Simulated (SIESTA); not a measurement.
**SiO2 under changes of volume**

One of the cells (15.871 Å³/atom); the others are scaled copies at fixed shape and fractional positions:

```
Si O
1.0
     5.06907    0.00000    0.00000
    -2.53454    4.38995    0.00000
     0.00000    0.00000    8.55849
Si O
4 8
Direct
  0.33333 0.66667 0.43713
  0.33333 0.66667 0.06287
  0.66667 0.33333 0.56287
  0.66667 0.33333 0.93713
  0.42126 0.00000 0.00000
  0.33333 0.66667 0.25000
  0.66667 0.33333 0.75000
  0.00000 0.57874 0.50000
  0.57874 0.57874 0.00000
  0.57874 0.00000 0.50000
  0.42126 0.42126 0.50000
  0.00000 0.42126 0.00000
```

The cell comes from a database or a generator and needn't be the stable form of this composition.

| Item | Value |
| --- | --- |
| Program | SIESTA 5.4.2 |
| Functional | LDA |
| Potentials or basis | PseudoDojo 0.4 standard (LDA files) |
| Basis | DZP (energy shift 0.003 Ry) |
| Grid cutoff | 800 Ry |
| Energy shift | 0.003 Ry |
| k mesh | 4 × 4 × 2 |
| Occupations | fermi-dirac, width 0.05 eV |
| Spin | no spin polarisation |

```csv
volume (Å³/atom),energy over the lowest point (meV/atom),pressure (GPa),gap on the mesh (eV),largest force (eV/Å)
14.919,?,?,?,?
15.236,14.45,7.1,6.77,0.608
15.554,3.92,3.6,6.64,0.398
15.871,0.00,0.4,6.48,0.204
16.188,2.05,-2.4,6.30,0.115
16.506,9.51,-5.0,6.10,0.141
16.823,21.88,-7.4,5.90,0.295
```

What does the run at 14.919 Å³/atom give?

Energy over the lowest point 32.28 meV/atom; pressure 11.0 GPa; gap on the mesh 6.83 eV; largest force 0.836 eV/Å.

Worked out: A Birch-Murnaghan fit of order 3 (a polynomial in V^(-2/3)) to the other rows has its minimum at 15.92 Å³/atom with B0 = V·E''(V) = 149 GPa and B' = 3.9 at fixed shape and positions, which overstates the stiffness. It gives 32.20 meV/atom at 14.919 Å³/atom, against the run's 32.28, and -dE/dV = 10.9 GPa, against 11.0. A parabola through the other rows of the gap, of slope -4.94 eV per unit of ln V there, extrapolates to 6.89 eV, against the run's 6.83.

Energies are extrapolated to zero smearing.

Caveats: the basis of atomic orbitals isn't converged, which shifts pressures, moduli and gaps.

A mesh can miss the band edges.

Time and hardware: 7 timed runs behind this (LDA single point; inputs of 12 atoms) took 5.7 to 8.1 min of wall time each (median 6.4 min), on one thread of Intel Xeon at 2.5 GHz (Skylake/Cascade Lake). Launch command of the longest: `siesta SiO2.fdf > SiO2.out 2>&1`. The hosts were shared with other jobs.
